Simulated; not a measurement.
Space group P4/mmm (No. 123). a = 3.059 Å, b = 3.059 Å, c = 3.417 Å, α = 90.00°, β = 90.00°, γ = 90.00°
```
atom site symmetry x y z
  Nb    1a     4/mmm  0.0000  0.0000  0.0000
  Ru    1d     4/mmm  0.5000  0.5000  0.5000
```

Equation of state of this NbRu structure (not necessarily the ground state), with shape and atoms relaxed at each volume where symmetry leaves them free. It has no gap at any of these volumes. All numbers below come from DFT PBE, scalar-relativistic, plane waves, PAW.

Settings: cutoff 420 eV, Γ-centred mesh 14×14×12 on the computed 2-atom cell, Gaussian smearing of 0.10 eV; no spin polarisation.

```
V (Å³/atom) E − E(largest V) (meV/atom) P (GPa)
     14.069                       111.39    39.26
     14.548                        12.68    27.04
     15.028                       -52.24    16.58
     15.507                       -88.11     7.62
     15.987                       -99.17    -0.02
     16.467                       -89.08    -6.53
     16.946                       -60.95   -12.07
     17.586                         0.00   -18.19
```

Question: Fit a third-order Birch–Murnaghan equation to E(V).

Answer: V0 = 15.99 Å³/atom, B0 = 235 GPa, B0' = 4.2.

Wall time of the runs with 2 atoms in the input, where recorded: PBE cell relaxation, 5.2 s on one thread of AMD EPYC 9R45 (Zen 5); PBE fixed-volume relaxation (7 runs), 13 to 17 s each on one thread (processor not recorded). This isn't a like-for-like benchmark. Some hosts were shared, so the times are rough. The program was a development build.
